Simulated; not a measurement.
CsCdF3: how the free axis answers a strain

CsCdF3, Pm-3m, a = 4.553 Å. The structure is a Materials Project entry; whether it is the stable form wasn't checked. The program: PBE, PAW, 420 eV, Γ-centred 6×6×6 mesh on 5 atoms, Gaussian smearing 0.02 eV; no spin polarisation. Series: biaxial strain in the a-b plane, c and atoms relaxed; x is the strain in per cent. y is the change of c in per cent of 4.553 Å.

```tsv
x (%)	y (%)
-3.0	?
-2.0	1.64
-1.0	0.81
0.0	0.00
1.0	-0.68
2.0	-1.34
3.0	-1.95
```

**Question.** Fit y = c1 x + c2 x² to the other rows, say what c1 measures, and predict the missing y.

**Answer.** Least squares on the rows shown. y = −0.7497 x + 0.03497 x². With no stress along c, c1 = −2C12/C11 = -0.750. At x = -3.0 the fit asked for gives 2.56 %. The run gave 2.53 %, so the fit is 0.03 % too high, within twice the rms miss on the fitted rows (0.02 %).

Symmetry holds off the tilts and polar distortions that many cubic perovskites undergo.

Time and hardware: 14 of the runs behind this (inputs of 5 atoms) needed 1.5 to 24 s of wall time each (median 10 s), on one thread of Intel Xeon 6975P-C (Granite Rapids) or Intel Xeon Platinum 8488C (Sapphire Rapids). The hosts were shared with other jobs. The program was a development build.
